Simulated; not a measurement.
MoPt under changes of volume

One of the cells (15.605 Å³/atom); the others are scaled copies at fixed shape and fractional positions:

```
Pt Mo
1.0
     2.82147    0.00000    0.00000
    -1.41074    2.44347    0.00000
     0.00000    0.00000    4.52709
Pt Mo
1 1
Direct
  0.33333 0.66667 0.50000
  0.66667 0.33333 0.00000
```

The cell comes from a database or a generator and needn't be the stable form of this composition.

| Item | Value |
| --- | --- |
| Program | unnamed code |
| Functional | PBEsol |
| Potentials or basis | built-in PAW |
| Cutoff | 420 eV (not typed: the program's choice for these potentials) |
| k mesh | 11 × 11 × 6 |
| Occupations | fermi-dirac, width 0.05 eV |
| Spin | no spin polarisation |

```csv
volume (Å³/atom),energy over the lowest point (meV/atom),pressure (GPa)
14.669,6.25,6.6
14.981,0.00,0.0
15.293,5.75,-5.8
15.605,22.13,-10.9
15.917,?,?
16.230,82.08,-19.5
16.542,123.58,-23.0
```

Problem. What does the run at 15.917 Å³/atom give?

Solution. Energy over the lowest point 47.93 meV/atom; pressure -15.4 GPa.

Worked out: A Birch-Murnaghan fit of order 3 (a polynomial in V^(-2/3)) to the other rows has its minimum at 14.98 Å³/atom with B0 = V·E''(V) = 295 GPa and B' = 4.8 at fixed shape and positions, which overstates the stiffness. It gives 47.88 meV/atom at 15.917 Å³/atom, against the run's 47.93, and -dE/dV = -15.5 GPa, against -15.4.

Energies are extrapolated to zero smearing.

Caveats: the PAW data sets come from PBE, with cores solved anew for the run's functional, which leaves a small shift of forces and pressure.

Run times: 7 timed runs behind this (PBEsol single point; inputs of 2 atoms) took 1.5 to 3.2 s of wall time each (median 2.4 s), on 2 threads of Intel Xeon at 2.7 GHz. Launch command: `dft run input.yaml --threads 2 --pin off --max-ram 5632MiB --backend cpu --events-out ev --progress --plain --runs-dir out`. The hosts were shared, and the program was a development build.
